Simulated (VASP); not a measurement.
## BiBrO under changes of volume

One of the cells (19.775 Å³/atom); the others are scaled copies at fixed shape and fractional positions:

```
Bi Br O
1.0
     3.88825    0.00000    0.00000
     0.00000    3.88825    0.00000
     0.00000    0.00000    7.84808
Bi Br O
2 2 2
Direct
  0.50000 0.00000 0.84134
  0.00000 0.50000 0.15866
  0.50000 0.00000 0.34949
  0.00000 0.50000 0.65051
  0.50000 0.50000 0.00000
  0.00000 0.00000 0.00000
```

```yaml
Program: VASP 6.6.1
Functional: LDA
Potentials_or_basis: VASP PAW LDA potentials, release 64 (Bi_d, Br, O)
Cutoff: 520 eV
k_mesh: 6 × 6 × 4
Occupations: gaussian, width 0.02 eV
Spin: no spin polarisation
```

```csv
volume (Å³/atom),energy over the lowest point (meV/atom),pressure (GPa),largest force (eV/Å)
18.984,11.25,4.5,0.509
19.380,?,?,?
19.775,0.00,0.0,0.002
20.171,2.04,-1.9,0.227
20.566,8.49,-3.5,0.436
```

**Question.** What does the run at 19.380 Å³/atom give?

**Answer.** Energy over the lowest point 2.89 meV/atom; pressure 2.1 GPa; largest force 0.245 eV/Å.

Worked out: A Birch-Murnaghan fit of order 2 (a polynomial in V^(-2/3)) to the other rows has its minimum at 19.80 Å³/atom with B0 = V·E''(V) = 99 GPa at fixed shape and positions, which overstates the stiffness. It gives 2.90 meV/atom at 19.380 Å³/atom, against the run's 2.89, and -dE/dV = 2.2 GPa, against 2.1.

Energies are extrapolated to zero smearing.

Run times: 5 timed runs behind this (LDA equation of state; inputs of 6 atoms) took 31 to 44 s of wall time each (median 39 s), on 2 MPI ranks of Intel Xeon 6975P-C (Granite Rapids). Launch command: `mpirun -np 2 vasp_std > vasp.out`. The hosts were shared with other jobs, which can slow a run.
